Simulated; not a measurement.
Method: r²SCAN, scalar-relativistic; no spin polarisation; PAW, 500 eV, Γ-centred 6×6×4 mesh, 0.05 eV Gaussian smearing; PAW files: the program's generated set soft_2.

The calculation on XI, where X is one element, gave:

```
Space group                                           : Cmcm (No. 63)
Conventional cell                                     : a = 4.677 Å, b = 13.060 Å, c = 5.257 Å, α = 90.00°, β = 90.00°, γ = 90.00°
Volume                                                : 40.14 Å³/atom
Band gap                                              : 2.53 eV (band path included; the mesh alone gives 2.78 eV)
Smallest direct gap                                   : 2.54 eV
Bader charges                                         : X 0.60; I -0.60 e
Formation energy from the elements (0 K, uncorrected) : -0.76 eV/atom
Bulk modulus (Birch–Murnaghan)                        : 14.7 GPa
Pressure derivative B0′                               : 7.2
Shear modulus (Hill)                                  : 7.0 GPa
Young's modulus                                       : 18.2 GPa
Poisson's ratio                                       : 0.30
Elastically stable                                    : yes
```

Sites: X on 4c, I on 4c.

Problem. Which element is X?
A. Bi
B. Tl
C. Hg
D. Pb

Solution. B. X is Tl, so the compound is TlI.

The chain of runs began from a cell as deposited in COD, expanded in volume.

Kohn–Sham gaps of semilocal functionals lie under measured ones, often by a third or more. Scalar-relativistic only: spin–orbit splittings of the heavy atoms' levels are missing.

Wall-clock times with 4 atoms in the input, where recorded: r2SCAN fixed-volume relaxation (5 runs), 40 to 56 s each; r2SCAN single point, 52 s; r2SCAN elastic-constant run, 6.6 min. They ran on 4 threads of Intel Xeon Platinum 8259CL (Skylake/Cascade Lake). Launch command: `dft run input.yaml --threads 4 --pin off --max-ram 7168MiB --backend cpu --events-out ev --progress --plain --runs-dir out`. Each time covers all that its run computed. The hosts were shared, and the program was a development build.
